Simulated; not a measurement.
# MgSe under changes of volume

One of the cells (26.301 Å³/atom); the others are scaled copies at fixed shape and fractional positions:

```
Se Mg
1.0
     4.22147    0.00000    0.00000
    -2.11073    3.65590    0.00000
     0.00000    0.00000    6.81672
Se Mg
2 2
Direct
  0.33333 0.66667 0.37669
  0.66667 0.33333 0.87669
  0.33333 0.66667 0.99831
  0.66667 0.33333 0.49831
```

The cell comes from a database or a generator and needn't be the stable form of this composition.

| Property | Result |
| --- | --- |
| Program | unnamed code |
| Functional | r2SCAN |
| Potentials or basis | built-in PAW |
| Cutoff | 500 eV (not typed: the program's choice for these potentials) |
| k mesh | 7 × 7 × 4 |
| Occupations | fermi-dirac, width 0.05 eV |
| Spin | no spin polarisation |

```csv
volume (Å³/atom),energy over the lowest point (meV/atom),pressure (GPa),gap on the mesh (eV),largest force (eV/Å)
24.723,16.20,3.5,3.65,0.014
25.249,?,?,?,?
25.775,1.67,1.0,3.45,0.010
26.301,0.00,0.0,3.36,0.008
26.827,1.58,-0.9,3.27,0.006
27.353,6.12,-1.8,3.18,0.004
27.879,13.31,-2.6,3.09,0.002
```

Q: What does the run at 25.249 Å³/atom give?

A: Energy over the lowest point 6.94 meV/atom; pressure 2.2 GPa; gap on the mesh 3.55 eV; largest force 0.012 eV/Å.

Worked out: A Birch-Murnaghan fit of order 3 (a polynomial in V^(-2/3)) to the other rows has its minimum at 26.30 Å³/atom with B0 = V·E''(V) = 50 GPa and B' = 4.0 at fixed shape and positions, which overstates the stiffness. It gives 6.94 meV/atom at 25.249 Å³/atom, against the run's 6.94, and -dE/dV = 2.2 GPa, against 2.2. A straight line through the other rows of the gap, of slope -4.64 eV per unit of ln V (its deformation potential), gives 3.55 eV, against the run's 3.55.

Energies are extrapolated to zero smearing.

Caveats: odd divisions of the mesh miss points on the zone boundary, where band edges often lie, so the gap on the mesh can be too wide; the PAW data sets come from PBE, with cores solved anew for the run's functional, which leaves a small shift of forces and pressure.

Spin-orbit coupling on Se is left out.

Run times: 7 timed runs behind this (r2SCAN single point; inputs of 4 atoms) took 8.8 to 14 s of wall time each (median 11 s), on one thread of Intel Xeon at 2.3 GHz. Launch command: `dft run input.yaml --threads 1 --pin off --max-ram 3584MiB --backend cpu --events-out ev --progress --plain --runs-dir out`. The hosts were shared with other jobs. The program was a development build.
